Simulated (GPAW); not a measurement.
Crystal: CdO.

```xyz
4
Lattice="3.6439 0.0000 0.0000 -1.8219 3.1557 0.0000 0.0000 0.0000 5.7285" Properties=species:S:1:pos:R:3 pbc="T T T"
Cd    0.0000    2.1038    5.7208
Cd    1.8219    1.0519    2.8566
O     0.0000    2.1038    2.2126
O     1.8219    1.0519    5.0768
```

Measurements of this composition are mostly on another form, of space group No. 225.

Program: GPAW 26.7.0. Alike in all runs: task band structure; spin SOC, no magnetisation; cell as given; cutoff (eV) 800; smearing fermi-dirac 0.05 eV.

Problem. Order these runs on this cell by their pressure, lowest first.
A. level PBEsol; potentials or basis PAW data sets generated in the run's folder for this functional, pw; k mesh 5 × 5 × 3; spin axis theta (degrees) 54.7; spin axis phi (degrees) 45; mesh quality coarse
B. level PW91; potentials or basis PAW data sets generated in the run's folder for this functional, pw; k mesh 5 × 5 × 3; spin axis theta (degrees) 54.7; spin axis phi (degrees) 45; mesh quality coarse
C. level LDA; potentials or basis the program's PAW data sets (release 1.2.1) made for this functional, pw; k mesh 8 × 8 × 5; spin axis theta (degrees) 0; spin axis phi (degrees) 0; mesh quality not flagged

Solution. C (-6.7 GPa), A (-2.6 GPa), B (1.6 GPa).

Caveats: some runs use coarse meshes; spin-orbit coupling was added after a scalar SCF, so levels and gaps hold it while energy, forces, pressure and moments don't.

Runs at the PBE level aren't shown here.

Wall time of the runs with 4 atoms in the input: PBEsol band structure, 97 s on one thread of Arm Neoverse V2; PW91 band structure, 99 s on one thread of Arm Neoverse V2; LDA band structure, 4.4 min on one thread of Arm Neoverse N1. Each time covers all that its run computed. The hosts were shared with other jobs.
